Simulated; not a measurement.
**Rb2O: a single-point run**

The task is a single-point run on Rb2O. The structure is shown as the input types it.

Program: an electronic-structure code. Level of theory: density functional or hybrid calculation with the settings of its input, plane waves (as first typed). These are calculated values, not measurements.

5 further runs of the same task are left out: 1 for a known fault of the program, 4 that didn't finish.

## Step 1: The starting structure

Symmetry: Fm-3m, No. 225, cubic system. The conventional cell has a = 6.749 Å, b = 6.749 Å, c = 6.749 Å, α = 90.00°, β = 90.00°, γ = 90.00°. Rb (site symmetry -43m) has 4 O at 2.92 Å as nearest neighbours. Around O (site symmetry m-3m) lie 8 Rb at 2.92 Å.

Coordinates:

```cif
data_structure
_symmetry_space_group_name_H-M 'Fm-3m'
_symmetry_Int_Tables_number 225
_cell_length_a 6.7494
_cell_length_b 6.7494
_cell_length_c 6.7494
_cell_angle_alpha 90.000
_cell_angle_beta 90.000
_cell_angle_gamma 90.000
_cell_volume 307.47
loop_
_atom_site_label
_atom_site_type_symbol
_atom_site_symmetry_multiplicity
_atom_site_Wyckoff_symbol
_atom_site_fract_x
_atom_site_fract_y
_atom_site_fract_z
_atom_site_occupancy
Rb1 Rb 8 c 0.25000 0.75000 0.75000 1
O1 O 4 a 0.00000 0.00000 0.00000 1
```

## Step 2: Running it

input.yaml reads:

```yaml
crystal:
  lattice:
    - [0.0, 3.3747205548, 3.3747205548]
    - [3.3747205548, 0.0, 3.3747205548]
    - [3.3747205548, 3.3747205548, 0.0]
  atoms:
    - { symbol: Rb, position: [0.25, 0.25, 0.25] }
    - { symbol: Rb, position: [0.75, 0.75, 0.75] }
    - { symbol: O, position: [0.0, 0.0, 0.0] }
kpoints:
  mp_grid: { grid: [4, 4, 4] }
hamiltonian:
  xc: hse06
scf:
  occupations: { method: gaussian, width: 1.5 }
  n_extra_bands: 4
output:
  forces: true
  stress: true
  eigenvalues: true
```

Started as:

```sh
dft run input.yaml --threads 4 --pin off --max-ram 3686MiB --backend cpu --events-out ev --progress --plain --runs-dir out
```

What happens when this is run?

The run converged and reported no error, with warnings (stress exchange threshold loose, stress scf threshold loose). Its log warns: «output.stress: scf.convergence.dr2_threshold = 1e-7 eV (the SCF's general default) is looser than the 3e-10 eV advised for a printed stress (1e-10 eV for each atom of the ...»

In the input, scf.occupations.method is gaussian; scf.occupations.width is 1.5. A smearing this wide moves electrons out of filled levels into empty ones.

Run again and compare: delete scf.occupations.width (the default then holds) and set scf.occupations.method to fixed.

Time and hardware: two timed runs behind this (inputs of 3 atoms) needed 11 s of wall time each, on 4 threads (processor not recorded). Among them: HSE06 single point, 11 s. The program was a development build.
